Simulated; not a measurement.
Y₃Mg: what symmetry allows forces and stress to be

```
CELL_PARAMETERS angstrom
-0.09593 3.99288 3.98947
3.75605 -0.09593 3.98947
3.66012 3.89696 0.00000
ATOMIC_POSITIONS crystal
Y 0.50195 0.50195 0.49805
Y 0.24476 0.24476 0.25524
Y 0.74834 0.74834 0.75166
Mg 0.00495 0.00495 0.99505
```

Method: DFT PBE, scalar-relativistic, plane waves, PAW.

Cutoff 420 eV; k points 8×8×8 on the computed 4-atom cell (Γ-centred); Gaussian smearing, width 0.10 eV; no spin polarisation.

This distorted cell has space group C2, with 2 operations.

Task: Without a calculation: in which directions can each atom feel a force?

Result: A force must be left unchanged by every operation that keeps its atom in place, so it lies in the space that those operations leave fixed. Atoms that the group maps onto each other feel forces of one size.
| atom | site symmetry | operations at the site | equivalent to atom | allowed force (Cartesian) |
| --- | --- | --- | --- | --- |
| Y1 | 2 | 2 | 1 | along (0.00, 0.00, 1.00) |
| Y2 | 2 | 2 | 2 | along (0.00, 0.00, 1.00) |
| Y3 | 2 | 2 | 3 | along (0.00, 0.00, 1.00) |
| Mg4 | 2 | 2 | 4 | along (0.00, 0.00, 1.00) |

That leaves 4 independent force components of 12, tied by 1 condition that the forces sum to zero, so 3 remain. A relaxation in this cell that keeps the symmetry moves the atoms in these directions alone.

Task: And the stress tensor?

Result: It must be invariant under the point group, which leaves 4 independent components: yz, xz vanish.

Task: Do the computed values obey this?

Result: Yes. Forces (eV/Å):
```
Y1   0.000  0.000 -0.166
Y2   0.000  0.000  0.164
Y3   0.000  0.000  0.188
Mg4  0.000  0.000 -0.186
```

Stress (GPa, compression positive, xx yy zz yz xz xy): 0.32 0.22 0.19 0.00 0.00 1.78. The program imposes the same operations on density, forces and stress, so this confirms the analysis and is no independent test of the calculation.

Cost: the PBE single point behind this (4 atoms in its input) took 40 s on one thread (processor not recorded). The program was a development build.
